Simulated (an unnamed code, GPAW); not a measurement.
Given: the input of a run of the unnamed code on NbAl3. Atoms were shifted at random by some hundredths of an Å from the given cell, which wasn't relaxed again for these runs. The cell comes from a database or a generator and needn't be the stable form of this composition.

The input input.yaml:

```yaml
crystal:
  lattice:
    - [-1.9169829227, 1.9169829227, 4.2924503537]
    - [1.9169829227, -1.9169829227, 4.2924503537]
    - [1.9169829227, 1.9169829227, -4.2924503537]
  atoms:
    - { symbol: Nb, position: [0.012524, -0.006512, 0.001621] }
    - { symbol: Al, position: [0.266756, 0.778599, 0.540491] }
    - { symbol: Al, position: [0.747673, 0.253498, 0.506682] }
    - { symbol: Al, position: [0.5226, 0.505094, 0.019887] }
kpoints:
  mp_grid: { grid: [10, 10, 10] }
scf:
  occupations: { method: fermi_dirac, width: 0.05 }
hamiltonian:
  xc: pbesol
  pseudopotentials: { kind: all_electron, lapw: { basis_error: 0.001 } }
output:
  forces: true
  stress: true
  eigenvalues: true
  populations: true
```

Potentials or basis: all-electron LAPW, scalar-relativistic.

Run with:

```bash
$ dft run input.yaml --threads 2 --pin off --max-ram 8192MiB --backend cpu --events-out ev --progress --plain --runs-dir out
```

**Question.** What does the same run look like in GPAW 26.7.0 (ASE script)? Potentials or basis there: PAW data sets generated for this functional, cutoff 600 eV.

**Answer.** As run (cutoffs and basis follow the program's own potentials, and thresholds, step limits or extra output files can differ):

run.py

```python
from ase import Atoms
from ase.dft.bandgap import bandgap
from ase.io import write
from ase.units import GPa
from ase.parallel import parprint
from gpaw import GPAW, PW, setup_paths

setup_paths.insert(0, '.')

atoms = Atoms(['Nb', 'Al', 'Al', 'Al'],
              cell=[[-1.9169829227, 1.9169829227, 4.2924503537],
                    [1.9169829227, -1.9169829227, 4.2924503537],
                    [1.9169829227, 1.9169829227, -4.2924503537]],
              scaled_positions=[[0.012524, -0.006512, 0.001621],
                                [0.266756, 0.778599, 0.540491],
                                [0.747673, 0.253498, 0.506682],
                                [0.5226, 0.505094, 0.019887]],
              pbc=True)

calc = GPAW(mode=PW(600),
            xc='PBEsol',
            kpts={'size': (10, 10, 10), 'gamma': True},
            occupations={'name': 'fermi-dirac', 'width': 0.05},
            nbands=24,
            convergence={'density': 1e-05, 'energy': 1e-05},
            maxiter=150,
            txt='gpaw.txt')
atoms.calc = calc
energy = atoms.get_potential_energy()
forces = atoms.get_forces()
stress = atoms.get_stress()
calc.write('gs.gpw')
write('result.traj', atoms)
parprint(f'Energy: {energy:.6f} eV')
parprint('Forces (eV/A):')
parprint(forces.round(4))
parprint('Stress (GPa):', (stress / GPa).round(3))
parprint('Fermi level:', round(calc.get_fermi_level(), 4), 'eV')
parprint(f'Gap: {bandgap(calc)[0]:.4f} eV, direct: {bandgap(calc, direct=True)[0]:.4f} eV')
```

Potentials or basis: PAW data sets generated in the run's folder for this functional, pw.

Run with:

```console
$ gpaw-setup -f PBEsol Al Nb
$ OMP_NUM_THREADS=1 mpirun -n 4 gpaw python run.py
```

Both were run:

|  | unnamed code | GPAW |
| --- | --- | --- |
| Pressure | -0.5 GPa | -0.4 GPa |
| Largest force | 0.794 eV/Å | 0.801 eV/Å |

Where the unnamed code's input types no cutoff or centring, it takes its own default and a Γ-centred mesh.

Pressure is positive in compression.

Wall-clock times with 4 atoms in the input: PBEsol single point in the unnamed code, 4 min on 2 threads of Intel Xeon Platinum 8259CL (Skylake/Cascade Lake). Time covers all that its run computed. The hosts were shared, so the times are rough. The unnamed code was a development build.
